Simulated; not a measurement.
The system is P.

```
P
1.0
     1.64774   -5.46504    0.00000
     1.64774    5.46504    0.00000
     0.00000    0.00000    4.54364
P
4
Direct
  0.90414 0.09586 0.58882
  0.09586 0.90414 0.41118
  0.59586 0.40414 0.08882
  0.40414 0.59586 0.91118
```

```yaml
Program: an electronic-structure code
Task: relaxation of cell and atoms
Functional: PBEsol
Dispersion: D3(BJ)
Potentials_or_basis: built-in PAW
Cutoff: "420 eV (not typed: the program's choice for these potentials)"
k_mesh: 8 × 8 × 6
Occupations: fermi-dirac, width 0.05 eV
Spin: no spin polarisation
```

At the start: volume 20.46 Å³/atom.

Question: How do energy, volume and symmetry change on relaxing?

Answer: It ends after 11 steps and the volume is 15.78 Å³/atom (-22.9 %); space group Cmce (No. 64, to 0.05 Å).

The path:
```
step  energy change (eV)  largest force (eV/Å)  volume (Å³)
   1              0.0000                0.2960        81.83
   2             -0.1834                0.1370        72.87
   3             -0.2831                0.1911        67.09
   4             -0.3283                0.1486        64.63
   5             -0.3406                0.2600        62.88
   6             -0.3507                0.0716        62.94
   7             -0.3516                0.0013        63.14
   8             -0.3517                0.0048        63.17
   9             -0.3502                0.0051        63.17
  10             -0.3502                0.0003        63.12
  11             -0.3502                0.0003        63.12
```

Final structure:
```
CELL_PARAMETERS angstrom
1.66993 -4.95941 0.00000
1.66993 4.95941 0.00000
0.00000 0.00000 3.81085
ATOMIC_POSITIONS crystal
P 0.88886 0.11114 0.55532
P 0.11114 0.88886 0.44468
P 0.61114 0.38886 0.05532
P 0.38886 0.61114 0.94468
```

Caveat: the volume moved by over 15 %; the plane-wave basis is chosen anew once the cell has moved, so the energies of steps on either side of that aren't comparable; pairwise dispersion overbinds metals, which lowers pressure and volume; the PAW data sets come from PBE, with cores solved anew for the run's functional, which leaves a small shift of forces and pressure.

The PBEsol+D3(BJ) cell relaxation behind this (4 atoms in its input) needed 67 s of wall time on 2 threads of AMD EPYC (Zen 3), with a peak memory of 0.45 GiB. Command: `dft run input.yaml --threads 2 --pin off --max-ram 5120MiB --backend cpu --events-out ev --progress --plain --runs-dir out`. The host was shared with other jobs. The program was a development build.
